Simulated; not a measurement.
The cell is Sc2Si2O7 (C2/m) from a database structure; cell and atoms were relaxed with r2SCAN. Space group C2/m (No. 12), monoclinic; a = 6.514 Å, b = 8.499 Å, c = 4.688 Å, β = 102.8° in the conventional setting, 11.50 Å³ an atom. Sc is surrounded by 6 O at 2.09–2.19 Å; Si is surrounded by 4 O at 1.61–1.63 Å; O is surrounded by 1 Si at 1.63 Å and 2 Sc at 2.09–2.19 Å; O is surrounded by 2 Si at 1.61 Å; O is surrounded by 1 Si at 1.63 Å and 2 Sc at 2.10 Å.

3 runs of a plane-wave code on this cell differ in the functional (and in the settings that go with it). Levels are in eV from each run's valence top; v1 is the last filled band, c1 the first empty one.

Run A, mean stress +4.8 GPa (compression positive):
```
point     v5     v3     v1    c1    c2    c3
    Γ  -1.05  -0.56   0.00  4.90  4.98  5.25
    Y  -1.24  -0.75  -0.19  4.41  5.14  5.14
    M  -0.95  -0.45  -0.18  4.72  4.92  5.36
    A  -0.95  -0.70  -0.06  5.06  5.10  5.22
   L₂  -1.04  -0.59  -0.12  4.95  5.12  5.27
   V₂  -1.00  -0.65  -0.31  4.83  4.92  5.29
```

Run B, mean stress 0.0 GPa (compression positive):
```
point     v5     v3     v1    c1    c2    c3
    Γ  -1.07  -0.57   0.00  5.43  5.52  5.83
    Y  -1.27  -0.76  -0.18  4.95  5.70  5.70
    M  -0.96  -0.45  -0.18  5.28  5.47  5.93
    A  -0.97  -0.70  -0.06  5.64  5.66  5.78
   L₂  -1.05  -0.60  -0.12  5.50  5.67  5.84
   V₂  -1.02  -0.66  -0.31  5.38  5.48  5.86
```

Run C, mean stress -0.5 GPa (compression positive):
```
point     v5     v3     v1    c1    c2    c3
    Γ  -1.08  -0.57   0.00  7.55  7.82  8.12
    Y  -1.32  -0.78  -0.20  7.16  7.96  7.98
    M  -1.01  -0.44  -0.20  7.55  7.70  8.23
    A  -1.01  -0.69  -0.04  7.93  7.95  8.14
   L₂  -1.09  -0.64  -0.13  7.79  7.94  8.14
   V₂  -1.05  -0.68  -0.34  7.65  7.71  8.18
```

Problem. Match the runs to PBE, r2SCAN, PBE0.

Solution. A is PBE, B is r2SCAN, C is PBE0. In order of the gap: PBE 4.41, r2SCAN 4.95, PBE0 7.16 eV. The stress vanishes for r2SCAN, which relaxed the cell.

No spin polarisation and no zero-point or thermal motion.

The program warns that its thresholds are loose for a hybrid's stress.

The meshes of the hybrids are coarse, so their gaps aren't converged to the digits shown.

Wall-clock times with 11 atoms in the input: r2SCAN single point, 7.9 s; PBE band structure, 11 s; r2SCAN relaxation, 20 s; PBE relaxation, 43 s; PBE0 single point, 48 s. They ran on one NVIDIA H100 GPU, with 2 threads of AMD EPYC 7R13 (Zen 3). This isn't a like-for-like benchmark. The hosts were shared, and the program was a development build.
